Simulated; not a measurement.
Settings and field gradients in CaH12Cl2O6

Cell: a structure deposited in the COD, taken as it stands.

Space group P321 (No. 150); a = 7.8759, c = 3.9545 Å, γ = 120.00°.

| site | Wyckoff | site symmetry | x | y | z |
| --- | --- | --- | --- | --- | --- |
| Ca | 1a | 32. | 0.0000 | 0.0000 | 0.0000 |
| H2 | 6g | 1 | 0.4326 | 0.0988 | 0.9074 |
| H8 | 6g | 1 | 0.7670 | 0.1113 | 0.4835 |
| Cl | 2d | 3.. | 0.3333 | 0.6667 | 0.4249 |
| O16 | 3e | .2. | 0.3114 | 0.0000 | 0.0000 |
| O19 | 3f | .2. | 0.7868 | 0.0000 | 0.5000 |

One atom of each set is listed.

Reference run. Level of theory: DFT, PBE, plane waves and PAW, scalar-relativistic, 420 eV cutoff, Γ-centred 4×4×6 k-points, Fermi–Dirac smearing 0.02 eV.

It gives V_zz (10²¹ V/m²) O16 -14.67 (η 0.74), H2 4.54 (η 0.13), Cl -2.91 (η 0.00), among others. Each of these runs changes the input as listed (caps on SCF iterations aside):

A. scf.algorithm: not typed → direct_min; scf.mixing.preconditioner: not typed → ldos; scf.occupations.width: 0.02 → not typed; scf.occupations.method: fermi_dirac → tetrahedron
B. scf.convergence.dr2_threshold: not typed → 1e-08; basis.ecutwfc: not typed → 51.4 Ry

Task: Which of these changes matter for the gradients?

Result: 

```tsv
run	O16 V_zz (η)	H2 V_zz (η)	Cl V_zz (η)	largest change of a gradient tensor, all atoms	note
A	–	–	–	–	refused: 2 input errors — fix all and re-run
B	-14.68 (0.74)	4.46 (0.13)	-2.91 (0.00)	0.08	converged
```

Run B moves a gradient tensor by up to 0.08, on H2 (V_zz from 4.54 to 4.46).

Run B changes scf.convergence.dr2_threshold, basis.ecutwfc together, so the table can't tell their shares apart.

On the reference run: At this cell the principal stresses reach 5 GPa in size with PBE, which can matter for small gradients. The largest force is 1.7 eV/Å, so the atoms aren't at the calculated equilibrium and relaxing them would move these values. The lattice is static: at room temperature water may turn and average the couplings of its hydrogen.
